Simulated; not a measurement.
# YZn: what the smearing changes

One table from this session's results is given with a row withheld; the runs are named, their logs left out.

Computed with an electronic-structure code (DFT, r2SCAN, all-electron LAPW, scalar-relativistic, unless a step's input says otherwise).

2 further runs of the same task are left out: 2 that didn't finish.

## The starting structure

The structure is cubic, space group Fm-3m (No. 225). Conventional cell: a = 5.926 Å, b = 5.926 Å, c = 5.926 Å, α = 90.00°, β = 90.00°, γ = 90.00°. Y (site symmetry m-3m) is surrounded by 6 Zn at 2.96 Å. Zn (site symmetry m-3m) is surrounded by 6 Y at 2.96 Å.

As a file:

```
CELL_PARAMETERS angstrom
0.00000 2.96299 2.96299
2.96299 0.00000 2.96299
2.96299 2.96299 0.00000
ATOMIC_POSITIONS crystal
Y 0.00000 0.00000 0.00000
Zn 0.50000 0.50000 0.50000
```

Structure from a Materials Project entry, not relaxed further.

Atoms are numbered in the order of the input: Y1, Zn2.

The first run:

The input, input.yaml:

```yaml
crystal:
  lattice:
    - [0.0, 2.962987, 2.962987]
    - [2.962987, 0.0, 2.962987]
    - [2.962987, 2.962987, 0.0]
  atoms:
    - { symbol: "Y", position: [0.0, 0.0, 0.0] }
    - { symbol: Zn, position: [0.5, 0.5, 0.5] }
kpoints:
  mp_grid: { grid: [11, 11, 11] }
scf:
  occupations: { method: fermi_dirac, width: 0.28 }
hamiltonian:
  xc: r2scan
  pseudopotentials: { kind: all_electron, lapw: { basis_error: 0.0005 } }
output:
  forces: true
  stress: true
  eigenvalues: true
```

Started as:

```
> dft run input.yaml --threads 1 --pin off --max-ram 2048MiB --backend cpu --events-out ev --progress --plain --runs-dir out
```

Steps of the session up to this table: With Fermi–Dirac smearing of 0.28 eV; With Gaussian smearing of 0.2 eV; With Gaussian smearing of 0.05 eV; With Fermi–Dirac smearing of 0.01 eV; With tetrahedron filling.

One table of the session follows, with a row left open; its other results are not shown here.

It belongs to the step «The sweep in one table». 

| smearing | energy from the first row (meV/atom) |
| --- | --- |
| Fermi–Dirac smearing of 0.28 eV | 0.00 |
| Gaussian smearing of 0.2 eV | 1.42 |
| Gaussian smearing of 0.05 eV | ? |
| Fermi–Dirac smearing of 0.01 eV | 1.18 |
| tetrahedron filling | 1.62 |

Estimate the missing values for Gaussian smearing of 0.05 eV.

The run gave: energy from the first row (meV/atom): 1.35. In the column «energy from the first row (meV/atom)» it lies between Fermi–Dirac smearing of 0.01 eV (1.18) and Gaussian smearing of 0.2 eV (1.42).

Energies are those extrapolated to zero smearing.

To keep in mind: Warnings in the runs' records: band table not solved further, tetrahedron derivatives may miss energy slope.

Cost: 5 timed runs behind this (inputs of 2 atoms) needed 12 to 17 s of wall time each (median 15 s), on one thread (processor not recorded). The program was a development build.
